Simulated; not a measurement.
PdRh:

```xyz
2
Lattice="1.3792 0.7963 4.4952 -1.3792 0.7963 4.4952 0.0000 -1.5926 4.4952" Properties=species:S:1:pos:R:3 pbc="T T T"
Pd    0.0000    0.0000    0.0000
Rh    0.0000    0.0000    6.7429
```

The cell comes from a database or a generator and needn't be the stable form of this composition.

| Property | Result |
| --- | --- |
| Program | unnamed code |
| Task | single point |
| Functional | PBE |
| Potentials or basis | built-in PAW |
| Cutoff | 420 eV (not typed: the program's choice for these potentials) |
| k mesh | 11 × 11 × 11 |
| Occupations | fermi-dirac, width 0.05 eV |
| Spin | no spin polarisation |

On this cell: pressure -2.0 GPa; largest force under 0.003 eV/Å; band gap on the k mesh none (metal or under the smearing width).

The same run follows on a disturbed copy (atoms moved at random, drawn with an rms of 0.05 Å):

```
Pd Rh
1.0
     1.37921    0.79629    4.49525
    -1.37921    0.79629    4.49525
     0.00000   -1.59258    4.49525
Pd Rh
1 1
Direct
  0.00684 0.99841 0.98994
  0.51873 0.48801 0.49523
```

Task: What changes?

Result: The energy (extrapolated to zero smearing) moves by +2.9 meV/atom; pressure -1.9 GPa; largest force 0.307 eV/Å; band gap on the k mesh none (metal or under the smearing width).

Forces on the atoms (eV/Å):
```
Pd   0.089 -0.021  0.293
Rh  -0.089  0.021 -0.293
```

Stress tensor (GPa, compression positive):
```
-2.28 -0.05  0.10
-0.05 -2.31 -0.05
 0.10 -0.05 -1.10
```

Of two timed runs behind this (PBE single point; inputs of 2 atoms), the shorter took 2.7 s of wall time and the longer 13 s, on 2 threads of Arm Neoverse V2. Launch command: `dft run input.yaml --threads 2 --pin off --max-ram 5120MiB --backend cpu --events-out ev --progress --plain --runs-dir out`. The hosts were shared with other jobs. The program was a development build.
